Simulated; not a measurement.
# PbSe (Pm-3m): notebook, part 2 of 2

Earlier steps stand in the parts before.

## 4. Band structure, PBEsol

File input.yaml:

```yaml
crystal:
  lattice:
    - [3.784322, 0.0, 0.0]
    - [0.0, 3.784322, 0.0]
    - [0.0, 0.0, 3.784322]
  atoms:
    - { symbol: Pb, position: [0.0, 0.0, 0.0] }
    - { symbol: Se, position: [0.5, 0.5, 0.5] }
kpoints:
  mp_grid: { grid: [7, 7, 7] }
  band_path:
    path:
      - [0.0, 0.0, 0.0]
      - [0.0, 0.5, 0.0]
      - [0.5, 0.5, 0.0]
      - [0.0, 0.0, 0.0]
      - [0.5, 0.5, 0.5]
      - [0.0, 0.5, 0.0]
    npoints: 8
scf:
  occupations: { method: fermi_dirac, width: 0.05 }
hamiltonian:
  xc: pbesol
  pseudopotentials: { kind: all_electron, lapw: { basis_error: 0.001 } }
output:
  forces: true
  stress: true
  eigenvalues: true
```

Potentials or basis: all-electron LAPW, scalar-relativistic.

The run is started by

```sh
dft run input.yaml --threads 1 --pin off --max-ram 3072MiB --backend cpu --events-out ev --progress --plain --runs-dir out
```

The log of the run:

```text
Warning: RAYON_NUM_THREADS=1 ignored (pool sized by the plan → 1); use --threads N
LAPW: plane waves up to 6.393 Å⁻¹, error target 1.0e-3 eV per atom; small_component_spin mean_spin; Se in spheres of 1.534 Å, 24 of its electrons in bands, Dirac shells []; Pb in spheres of 1.744 Å, 36 of its electrons in bands, Dirac shells [] (how accurate: hamiltonian.pseudopotentials.lapw.basis_error, Limitations)
Engine: dft, aarch64-unknown-linux-gnu
Pseudopotentials: kind: all_electron
Pseudopotential: Pb, LAPW, valence charge 36, lapw/all_electron/scalar/gaussian/Pb, Koelling and Harmon's equation, gaussian nucleus
Pseudopotential: Se, LAPW, valence charge 24, lapw/all_electron/scalar/gaussian/Se, Koelling and Harmon's equation, gaussian nucleus
Functional definition: PBEsol
  exchange = pbesol_x
  correlation = pbesol_c
Crystal: 2 atoms, lattice volume = 54.196 Å³
Basis set: ecut = 155.7256324287537 eV, 251 PW (Γ), exchange–correlation at level 2
Bands: 36, of which v1, the nominal top of the filled ones, is band 30 counted from 1 (29 counted from 0)
Symmetry: 48 space group operations
Space group: Pm-3m (ITA 221), of the structure as read, at distance tolerance 3.8e-5 Å
k-points: 20 of 343
Non-local potential: Pb, projectors of the file, none
Non-local potential: Se, projectors of the file, none
Initial density: superposition of atomic densities (chi_scale 0.1, normalization cell, long waves kept (reshape's long-wave potential 0.00 eV rms))
Initial wavefunctions: plane waves of lowest kinetic energy (no species holds an atomic orbital)
Functional: x = pbesol(κ = 0.804, μ = 0.12345679012345678), c = pbesol(β = 0.046)
iter 1 solved again at ethr=1.79e-3 eV; its pass at ethr=1.00e-1 eV (dr2=1.08e0 eV) is discarded
SCF iter   1: F=—  HF=-633997.007490 eV  |F-HF|=—  |Δ(HF+E_count)|=         —  Δρ=2.69e-2  dr2=1.08e0  ethr=1.79e-3  ⟨swp⟩=2.0  Hψ=4355  notcnv=0
preconditioner: auto → Resta (q_TF=auto, 2.775 Å⁻¹)  ε∞=2.8  [insulator: Δε(μ)=0.567 eV  Ē_g=16.813 eV  σ=0.050 eV  W_gap=0.99  n_scr=18 (ndim 8)  ℏωp=22.6 eV  f_vac=0.000  D(μ)=0.02/eV (n_scr^D=0)  ε∞_Penn≈2.8]
iter 2 solved again at ethr=7.16e-5 eV; its pass at ethr=1.79e-3 eV (dr2=4.29e-2 eV) is discarded
SCF iter   2: F=—  HF=-633996.609560 eV  |F-HF|=—  |Δ(HF+E_count)|=   3.98e-1  Δρ=5.82e-3  dr2=4.29e-2  ethr=7.16e-5  ⟨swp⟩=2.0  Hψ=3617  notcnv=0
preconditioner: auto → Kerker (q_TF=auto, 2.775 Å⁻¹)  [metal: Δε(μ)=0.021 eV  Ē_g=17.119 eV  σ=0.050 eV  W_gap=0.11  n_scr=18 (ndim 8)  ℏωp=22.6 eV  f_vac=0.000  D(μ)=1.25/eV (n_scr^D=6)]
SCF iter   3: F=—  HF=-633996.608482 eV  |F-HF|=—  |Δ(HF+E_count)|=   1.08e-3  Δρ=7.05e-3  dr2=7.97e-2  ethr=7.15e-5  ⟨swp⟩=2.0  Hψ=2144  notcnv=0
SCF iter   4: F=—  HF=-633996.595617 eV  |F-HF|=—  |Δ(HF+E_count)|=   1.29e-2  Δρ=1.92e-3  dr2=4.89e-3  ethr=7.15e-5  ⟨swp⟩=2.0  Hψ=1991  notcnv=0
SCF iter   5: F=—  HF=-633996.596302 eV  |F-HF|=—  |Δ(HF+E_count)|=   6.85e-4  Δρ=7.52e-4  dr2=5.11e-4  ethr=8.16e-6  ⟨swp⟩=2.0  Hψ=2142  notcnv=0
SCF iter   6: F=—  HF=-633996.596426 eV  |F-HF|=—  |Δ(HF+E_count)|=   1.24e-4  Δρ=3.21e-4  dr2=1.10e-4  ethr=8.52e-7  ⟨swp⟩=2.0  Hψ=2142  notcnv=0
SCF iter   7: F=—  HF=-633996.596426 eV  |F-HF|=—  |Δ(HF+E_count)|=   3.23e-7  Δρ=9.62e-5  dr2=8.06e-6  ethr=1.83e-7  ⟨swp⟩=2.0  Hψ=2142  notcnv=0
SCF iter   8: F=—  HF=-633996.596424 eV  |F-HF|=—  |Δ(HF+E_count)|=   1.92e-6  Δρ=4.40e-5  dr2=1.69e-6  ethr=1.34e-8  ⟨swp⟩=2.0  Hψ=2142  notcnv=0
SCF iter   9: F=—  HF=-633996.596423 eV  |F-HF|=—  |Δ(HF+E_count)|=   1.11e-6  Δρ=2.27e-5  dr2=2.70e-7  ethr=2.82e-9  ⟨swp⟩=2.0  Hψ=2142  notcnv=0
SCF iter  10: F=-633996.596423 eV  HF=-633996.596423 eV  |F-HF|=4.30e-8  |Δ(HF+E_count)|=   1.09e-7  Δρ=8.25e-6  dr2=5.71e-8  ethr=4.50e-10  ⟨swp⟩=2.0  Hψ=2144  notcnv=0
SCF 1 converged in 10 iterations: F = -633996.596423 eV  dr2 = 5.71e-8
NSCF: frozen V_eff on 41 k-points
SCF converged after 10 iterations
Free energy (F): -633996.596423 eV
Harris-Foulkes:  -633996.596423 eV  (|F-HF|=4.30e-8)
Internal energy: -633996.586147 eV  (E = F + TS)
E sigma→0 (E₀):  -633996.591285 eV
Entropy (-TS):   -0.010277 eV (-5.138 meV/atom)
Fermi energy:    12.227214 eV
--- Per-component energies (eV) ---
  E_band       = -3810.277227
  E_kinetic    = 722369.980288
  E_xc         = -12776.768017
  E_electrostatic = -1343589.798417  (all electrons and nuclei)
  E_smearing   = -0.010277  (= −TS)
  E_closure    = 0.000000  (closes the sum)
  E_atoms      = -633988.145556  (free atoms, spherical and without spin; not in F)
  Σ components = -633996.596423   (vs F -633996.596423, Δ=0.00e0)
  Basis errors (estimates in eV, not in F): energy 2.8e-4 per atom: plane waves 2.5e-4 (1.3e-4 summed), levels above the bands 2.7e-85, relativity 1.0e-8, radial functions 2.6e-5, core shells 1.1e-9; eigenvalues (radial functions only) 1.4e-5; not estimated: angular momenta, meshes, grids; target (lapw.basis_error) 1.0e-3; muffin-tin radii Se 1.534 Å, Pb 1.744 Å
--- Forces (eV/Å), atoms counted from 1 ---
  atom   1  Pb    -0.00000000     0.00000000    -0.00000000
  atom   2  Se     0.00000000    -0.00000000    -0.00000000
  max |Σ_I F_I| component: 4.60e-31 eV/Å
--- Stress (GPa, compression-positive) ---
       -3.247213       0.000000       0.000000
        0.000000      -3.247213      -0.000000
        0.000000      -0.000000      -3.247213
  P = ⅓ Tr σ = -3.2472 GPa (-32.472 kbar)
--- Band table (eV; the first three rows and the last of 20) ---
  k-point 0: bands = ["-194.5137", "-134.1777", "-134.1777", "-134.1777", "-127.2219", "-116.2794", "-116.2794", "-116.2794", "-116.2780", "-116.2780", "-116.2780", "-116.2762", "-69.0081", "-69.0081", "-69.0081", "-34.6074", "-34.6074", "-34.6074", "-34.6070", "-34.6070", "-4.5872", "-4.5872", "-4.4375", "-4.4375", "-4.4375", "-0.9650", "5.1878", "10.7613", "10.7613", "10.7613", "17.3133", "17.3133", "18.3039", "18.3039", "18.3039", "23.4231"]
  k-point 1: bands = ["-194.5137", "-134.1777", "-134.1777", "-134.1777", "-127.2219", "-116.2794", "-116.2794", "-116.2794", "-116.2780", "-116.2780", "-116.2780", "-116.2762", "-69.0082", "-69.0081", "-69.0081", "-34.6075", "-34.6075", "-34.6074", "-34.6070", "-34.6069", "-4.5859", "-4.5651", "-4.4457", "-4.4457", "-4.4368", "-0.8170", "4.8904", "10.6676", "10.9355", "10.9355", "16.6289", "17.4711", "17.8244", "17.8244", "18.7887", "24.1028"]
  k-point 2: bands = ["-194.5137", "-134.1777", "-134.1777", "-134.1777", "-127.2219", "-116.2794", "-116.2794", "-116.2794", "-116.2780", "-116.2780", "-116.2780", "-116.2762", "-69.0084", "-69.0081", "-69.0081", "-34.6075", "-34.6075", "-34.6074", "-34.6070", "-34.6066", "-4.5830", "-4.5157", "-4.4639", "-4.4639", "-4.4352", "-0.4208", "4.1379", "10.8109", "11.3995", "11.3995", "14.6713", "16.7340", "16.7340", "17.9286", "21.1558", "22.1659"]
  k-point 19: bands = ["-194.5137", "-134.1777", "-134.1777", "-134.1777", "-127.2219", "-116.2794", "-116.2794", "-116.2794", "-116.2780", "-116.2780", "-116.2780", "-116.2762", "-69.0085", "-69.0085", "-69.0085", "-34.6077", "-34.6077", "-34.6077", "-34.6061", "-34.6061", "-4.5295", "-4.5247", "-4.5247", "-4.4030", "-4.4030", "0.9164", "5.6241", "9.4665", "9.7499", "9.7499", "12.0614", "12.0614", "12.8880", "24.5950", "25.2110", "25.2110"]
```

bands.tsv:

```text
[... 52 lines left out ...]
5.446246	-206.740942	-146.404922	-146.404922	-146.404922	-139.449144	-128.506598	-128.506598	-128.506598	-128.505196	-128.505196	-128.505196	-128.503437	-81.235743	-81.235312	-81.235312	-46.834768	-46.834768	-46.834628	-46.834178	-46.833596	-16.807497	-16.707789	-16.707789	-16.697819	-16.660890	-12.142570	-8.927655	-0.241162	-0.236324	-0.236324	0.074426	3.412562	3.412562	6.470167	8.324287	13.058592
```

Wall time 12 s (1 thread of Arm Neoverse V1, shared host); peak memory 0.28 GiB.

Results:

```yaml
Free_energy: -633996.5964 eV
Pressure: -3.2 GPa
Band_gap_along_the_path: none (metal or under the smearing width)
```

Levels at the corners of the path, in eV from the Fermi level:
| point | band 26 | band 27 | band 28 | band 29 | band 30 | band 31 | band 32 | band 33 | band 34 | band 35 |
| --- | --- | --- | --- | --- | --- | --- | --- | --- | --- | --- |
| Γ | -13.19 | -7.04 | -1.47 | -1.47 | -1.47 | 5.09 | 5.09 | 6.08 | 6.08 | 6.08 |
| X | -12.14 | -8.93 | -0.24 | -0.24 | -0.24 | 0.07 | 3.41 | 3.41 | 6.47 | 8.32 |
| M | -11.50 | -7.42 | -4.34 | -4.34 | 0.02 | 4.12 | 4.12 | 5.01 | 6.73 | 8.68 |
| Γ | -13.19 | -7.04 | -1.47 | -1.47 | -1.47 | 5.09 | 5.09 | 6.08 | 6.08 | 6.08 |
| R | -11.27 | -6.37 | -2.32 | -2.32 | -2.32 | -0.61 | -0.61 | -0.61 | 13.71 | 13.71 |
| X | -12.14 | -8.93 | -0.24 | -0.24 | -0.24 | 0.07 | 3.41 | 3.41 | 6.47 | 8.32 |

Caveat: spin-orbit coupling is left out, which moves the levels of the heavy elements.

## 5. Single point, LDA, 25.47 Å³/atom (volume scaled by 0.94)

File input.yaml:

```yaml
crystal:
  lattice:
    - [3.7070692621, 0.0, 0.0]
    - [0.0, 3.7070692621, 0.0]
    - [0.0, 0.0, 3.7070692621]
  atoms:
    - { symbol: Pb, position: [0.0, 0.0, 0.0] }
    - { symbol: Se, position: [0.5, 0.5, 0.5] }
kpoints:
  mp_grid: { grid: [7, 7, 7] }
scf:
  occupations: { method: fermi_dirac, width: 0.05 }
hamiltonian:
  xc: lda
  pseudopotentials: { kind: all_electron, lapw: { basis_error: 0.001 } }
output:
  forces: true
  stress: true
  eigenvalues: true
```

The run is started by

```sh
dft run input.yaml --threads 1 --pin off --max-ram 3072MiB --backend cpu --events-out ev --progress --plain --runs-dir out
```

Wall time 7.8 s (1 thread of Arm Neoverse V1, shared host); peak memory 0.27 GiB.

The run converged. Its results:

```yaml
Free_energy: -633803.3548 eV
Pressure: -1.9 GPa
Band_gap_on_the_k_mesh: none (metal or under the smearing width)
```

## 6. Single point, LDA, 26.01 Å³/atom (volume scaled by 0.96)

Changes to input.yaml since step 5:

```diff
@@ -2,5 +2,5 @@
   lattice:
-    - [3.7070692621, 0.0, 0.0]
-    - [0.0, 3.7070692621, 0.0]
-    - [0.0, 0.0, 3.7070692621]
+    - [3.7331762438, 0.0, 0.0]
+    - [0.0, 3.7331762438, 0.0]
+    - [0.0, 0.0, 3.7331762438]
   atoms:
```

Potentials or basis: all-electron LAPW, scalar-relativistic.

The run is started by

```sh
dft run input.yaml --threads 1 --pin off --max-ram 3072MiB --backend cpu --events-out ev --progress --plain --runs-dir out
```

Wall time 8.3 s (1 thread of Arm Neoverse V1, shared host); peak memory 0.27 GiB.

Results (log left out):

```
Free energy            : -633803.3382 eV
Pressure               : -3.0 GPa
Band gap on the k mesh : none (metal or under the smearing width)
```

## 7. Single point, LDA, 26.56 Å³/atom (volume scaled by 0.98)

Changes to input.yaml since step 6:

```diff
@@ -2,5 +2,5 @@
   lattice:
-    - [3.7331762438, 0.0, 0.0]
-    - [0.0, 3.7331762438, 0.0]
-    - [0.0, 0.0, 3.7331762438]
+    - [3.7589231005, 0.0, 0.0]
+    - [0.0, 3.7589231005, 0.0]
+    - [0.0, 0.0, 3.7589231005]
   atoms:
```

The run is started by

```sh
dft run input.yaml --threads 1 --pin off --max-ram 3072MiB --backend cpu --events-out ev --progress --plain --runs-dir out
```

Wall time 7.8 s (1 thread of Arm Neoverse V1, shared host); peak memory 0.27 GiB.

The run converged. Its results:

* Free energy: -633803.3146 eV
* Pressure: -4.0 GPa
* Band gap on the k mesh: none (metal or under the smearing width)

## 8. Single point, LDA, 27.10 Å³/atom

Changes to input.yaml since step 7:

```diff
@@ -2,5 +2,5 @@
   lattice:
-    - [3.7589231005, 0.0, 0.0]
-    - [0.0, 3.7589231005, 0.0]
-    - [0.0, 0.0, 3.7589231005]
+    - [3.784322, 0.0, 0.0]
+    - [0.0, 3.784322, 0.0]
+    - [0.0, 0.0, 3.784322]
   atoms:
```

The run is started by

```sh
dft run input.yaml --threads 1 --pin off --max-ram 3072MiB --backend cpu --events-out ev --progress --plain --runs-dir out
```

It took 7.2 s on 1 thread of Arm Neoverse V1, shared host; peak memory 0.27 GiB.

The run converged. Its results:

```
Free energy            : -633803.2849 eV
Pressure               : -4.8 GPa
Band gap on the k mesh : none (metal or under the smearing width)
```

## 9. Single point, LDA, 27.64 Å³/atom (volume scaled by 1.02)

Changes to input.yaml since step 8:

```diff
@@ -2,5 +2,5 @@
   lattice:
-    - [3.784322, 0.0, 0.0]
-    - [0.0, 3.784322, 0.0]
-    - [0.0, 0.0, 3.784322]
+    - [3.8093844655, 0.0, 0.0]
+    - [0.0, 3.8093844655, 0.0]
+    - [0.0, 0.0, 3.8093844655]
   atoms:
```

Potentials or basis: all-electron LAPW, scalar-relativistic.

The run is started by

```sh
dft run input.yaml --threads 1 --pin off --max-ram 3072MiB --backend cpu --events-out ev --progress --plain --runs-dir out
```

Wall time 6.9 s (1 thread of Arm Neoverse V1, shared host); peak memory 0.27 GiB.

The run converged. Its results:

| Item | Value |
| --- | --- |
| Free energy | -633803.2498 eV |
| Pressure | -5.6 GPa |
| Band gap on the k mesh | none (metal or under the smearing width) |

## 10. Single point, LDA, 28.18 Å³/atom (volume scaled by 1.04)

Changes to input.yaml since step 9:

```diff
@@ -2,5 +2,5 @@
   lattice:
-    - [3.8093844655, 0.0, 0.0]
-    - [0.0, 3.8093844655, 0.0]
-    - [0.0, 0.0, 3.8093844655]
+    - [3.8341214214, 0.0, 0.0]
+    - [0.0, 3.8341214214, 0.0]
+    - [0.0, 0.0, 3.8341214214]
   atoms:
```

The run is started by

```sh
dft run input.yaml --threads 1 --pin off --max-ram 3072MiB --backend cpu --events-out ev --progress --plain --runs-dir out
```

Wall time 7.4 s (1 thread of Arm Neoverse V1, shared host); peak memory 0.27 GiB.

The run converged. Its results:

- Free energy: -633803.2099 eV
- Pressure: -6.2 GPa
- Band gap on the k mesh: none (metal or under the smearing width)

## 11. Single point, LDA, 28.72 Å³/atom (volume scaled by 1.06)

Changes to input.yaml since step 10:

```diff
@@ -2,5 +2,5 @@
   lattice:
-    - [3.8341214214, 0.0, 0.0]
-    - [0.0, 3.8341214214, 0.0]
-    - [0.0, 0.0, 3.8341214214]
+    - [3.8585432354, 0.0, 0.0]
+    - [0.0, 3.8585432354, 0.0]
+    - [0.0, 0.0, 3.8585432354]
   atoms:
```

The run is started by

```sh
dft run input.yaml --threads 1 --pin off --max-ram 3072MiB --backend cpu --events-out ev --progress --plain --runs-dir out
```

It took 6.9 s on 1 thread of Arm Neoverse V1, shared host; peak memory 0.26 GiB.

The run converged. Its results:

| Item | Value |
| --- | --- |
| Free energy | -633803.1657 eV |
| Pressure | -6.8 GPa |
| Band gap on the k mesh | none (metal or under the smearing width) |

## 12. Equation of state, LDA

Potentials or basis: all-electron LAPW, scalar-relativistic.

No new run: the results of the series are fitted here.

Results:

```
Equilibrium volume : 24.67 Å³/atom (rough: see the caveat)
Bulk modulus       : 64 GPa (rough)
```

Energy against volume, from the lowest point:
| volume (Å³/atom) | energy (meV/atom) |
| --- | --- |
| 25.472 | 0.00 |
| 26.014 | 8.29 |
| 26.556 | 20.07 |
| 27.098 | 34.93 |
| 27.640 | 52.49 |
| 28.182 | 72.46 |
| 28.724 | 94.52 |

Caveat: the minimum lies near or beyond the end of the volumes run.

## 13. Summary

| task | level | cutoff (eV) | pressure (GPa) |
| --- | --- | --- | --- |
| band structure | PBE | 156 | -0.2 |
| band structure | LDA | 156 | -4.8 |
| band structure | PBEsol | 156 | -3.2 |
| equation of state | LDA | - | - |

Alike in all rows: potentials or basis all-electron LAPW, scalar-relativistic; no spin polarisation; cell as given; k mesh 7 × 7 × 7; smearing fermi-dirac 0.05 eV; basis error allowed 0.001 eV/atom.

The pressure there spans -4.8 GPa (LDA) to -0.2 GPa (PBE); a positive pressure means that this level wants a larger cell, a negative one a smaller.

Caveats: spin-orbit coupling is left out, which moves the levels of the heavy elements (some runs); the minimum lies near or beyond the end of the volumes run (some runs).

Compare energies only between runs with the same functional and basis.
